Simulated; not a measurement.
## LiNbO3: one atom moved along a line

Level of theory: DFT PBE, scalar-relativistic, plane waves, PAW. Settings: plane waves to 420 eV, k-mesh 6×6×6 (Γ-centred), Gaussian smearing 0.05 eV. No spin polarisation. Energies are free energies at this smearing, counted from the undisturbed cell; pressure is positive in compression.

Reference structure (relaxed at this level):

```xyz
10
Lattice="2.5948 1.4981 4.6722 -2.5948 1.4981 4.6722 0.0000 -2.9963 4.6722" Properties=species:S:1:pos:R:3 pbc="T T T"
Li    0.0000    0.0000    3.9475
Li    0.0000    0.0000   10.9557
Nb    0.0000    0.0000    0.0059
Nb    0.0000    0.0000    7.0142
O    -0.6419   -1.4585    5.5581
O     1.5841    0.1734    5.5581
O    -0.9422    1.2852    5.5581
O    -1.6527   -0.2130    7.8942
O     0.6419    1.5377    7.8942
O     1.0107   -1.3248    7.8942
```

Atom 1 (Li) is moved by x along the Cartesian unit vector (0.452, -0.821, -0.348); the cell and all other atoms stay fixed.

```csv
x (Å),ΔE (meV/cell),force along x on the moved atoms (eV/Å),pressure (GPa),gap on the mesh (eV)
-0.6000,?,2.04,1.9,?
-0.4000,184.4,1.01,0.8,3.50
-0.2000,44.7,0.44,0.2,3.54
0.0000,0.0,0.00,0.0,3.57
0.1000,13.5,-0.28,0.1,3.55
0.2000,?,-0.69,?,3.54
0.3000,158.5,-1.30,0.7,3.52
0.4000,333.1,-2.26,1.4,3.51
0.5000,?,-3.74,?,3.49
0.6000,1107.9,-6.05,3.9,3.48
```

Give the withheld values.

ΔE (meV/cell) at x (Å) = -0.6000: 478.3; gap on the mesh (eV) at x (Å) = -0.6000: 3.47; ΔE (meV/cell) at x (Å) = 0.2000: 61.0; pressure (GPa) at x (Å) = 0.2000: 0.3; ΔE (meV/cell) at x (Å) = 0.5000: 627.2; pressure (GPa) at x (Å) = 0.5000: 2.4.

Cost: 10 runs of about 15 core-minutes in all, on Intel Xeon Processor @ 2.50GHz (Skylake/Cascade Lake) (shared hosts).